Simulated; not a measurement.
**Relaxing SrAl2**

All numbers below come from DFT PBE, scalar-relativistic, plane waves, PAW.

The start is a database structure of SrAl2, space group Fd-3m (No. 227).

Input of the last, converged step (default PAW datasets):

```yaml
crystal:
  lattice:
    - [0.0, 4.1287469659, 4.1287469659]
    - [4.1287469659, 0.0, 4.1287469659]
    - [4.1287469659, 4.1287469659, 0.0]
  atoms:
    - { symbol: Sr, position: [0.0, 0.0, 0.0] }
    - { symbol: Sr, position: [0.25, 0.25, 0.25] }
    - { symbol: Al, position: [0.625, 0.625, 0.625] }
    - { symbol: Al, position: [0.125, 0.625, 0.625] }
    - { symbol: Al, position: [0.625, 0.125, 0.625] }
    - { symbol: Al, position: [0.625, 0.625, 0.125] }
basis:
  ecutwfc: 420
kpoints:
  mp_grid: { grid: [8, 8, 8] }
hamiltonian:
  xc: pbe
scf:
  occupations: { method: gaussian, width: 0.1 }
output:
  forces: true
  stress: true
  eigenvalues: true
relax:
  adjacent_minimum: "off"
  f_tol: 0.01
  max_steps: 80
  cell: { stress_tol: 0.05 }
```

Launched as:

```bash
dft run input.yaml --threads 1 --pin off --max-ram 2560MiB --backend cpu --events-out ev --progress --plain --runs-dir out
```

Time: 17 s on 1 thread of Intel(R) Xeon(R) Platinum 8488C (Sapphire Rapids), on a shared host, peak memory 0.44 GiB.

The program printed at the end:

```
SCF converged after 4 iterations
Free energy (F): -9240.012394 eV
Harris-Foulkes:  -9240.012394 eV  (|F-HF|=1.46e-11)
Internal energy: -9240.000769 eV  (E = F + TS)
E sigma→0 (E₀):  -9240.006581 eV
Entropy (-TS):   -0.011625 eV (-1.937 meV/atom)
Fermi energy:    7.442129 eV
--- Per-component energies (eV) ---
  E_band       = -158.820915
  E_kinetic    = 577.984034
  E_local      = -1390.725657  (includes V_loc(G=0)·N_el)
  E_nonlocal   = 445.473745
  E_hartree    = 370.634492
  E_xc         = -503.433642
  E_vxc        = -437.218712  (∫ρ·V_xc dr)
  E_paw        = -7258.481770  (= ΣΔE_a)
  E_vpaw       = -95.603256  (= ΣTr[D̂ρ^β])
  E_aug_tail   = -0.000011  (compensation charges beyond the density's cutoff)
  E_ewald      = -1481.451961
  E_smearing   = -0.011625  (= −TS)
  E_closure    = 0.000000  (closes the sum)
  Σ components = -9240.012394   (vs F -9240.012394, Δ=0.00e0)
--- Forces (eV/Å), atoms counted from 1 ---
  atom   1  Sr     0.00000000     0.00000000     0.00000000
  atom   2  Sr     0.00000000     0.00000000     0.00000000
  atom   3  Al     0.00000000     0.00000000     0.00000000
  atom   4  Al     0.00000000     0.00000000     0.00000000
  atom   5  Al     0.00000000     0.00000000     0.00000000
  atom   6  Al     0.00000000     0.00000000     0.00000000
  max |Σ_I F_I| component: 1.85e-17 eV/Å
--- Stress (GPa, compression-positive) ---
        0.001777       0.000000       0.000000
        0.000000       0.001777       0.000000
        0.000000       0.000000       0.001777
  P = ⅓ Tr σ = 0.0018 GPa (0.018 kbar)
--- Relaxed structure (3 steps of the walk, 3 accepted, 1 SCFs on fresh bases) ---
  F+E_penalty+E_count = -9240.01239385 eV   max|allowed force component| = 1.141e-16 eV/Å   (the final SCF, on the basis selected at the relaxed cell)
  cell:  # Å, volume = 142.3848 Å³
    - [0.000000, 4.144555, 4.144555]
    - [4.144555, 0.000000, 4.144555]
    - [4.144555, 4.144555, 0.000000]
  atoms:
    - { symbol: Sr, position: [0.000000, 0.000000, 0.000000] }
    - { symbol: Sr, position: [0.25, 0.25, 0.25] }
    - { symbol: Al, position: [0.625000, 0.625000, 0.625000] }
    - { symbol: Al, position: [0.125, 0.625000, 0.625000] }
    - { symbol: Al, position: [0.625000, 0.125, 0.625000] }
    - { symbol: Al, position: [0.625000, 0.625000, 0.125] }
```

Absolute energies hang on the potentials; compare differences alone.

The result has space group Fd-3m (No. 227). Sr has 12 Al at 3.44 Å and 4 Sr at 3.59 Å; Al is coordinated by 6 Al at 2.93 Å and 6 Sr at 3.44 Å.

Against the elements it lies at -0.26 eV/atom. The zero of energy is the elements' standard structures at the same level; no fitted shifts are applied.

The k mesh leaves about 4 meV/atom of noise in metals.

Symmetry constrained the relaxation, so the result can be a saddle point.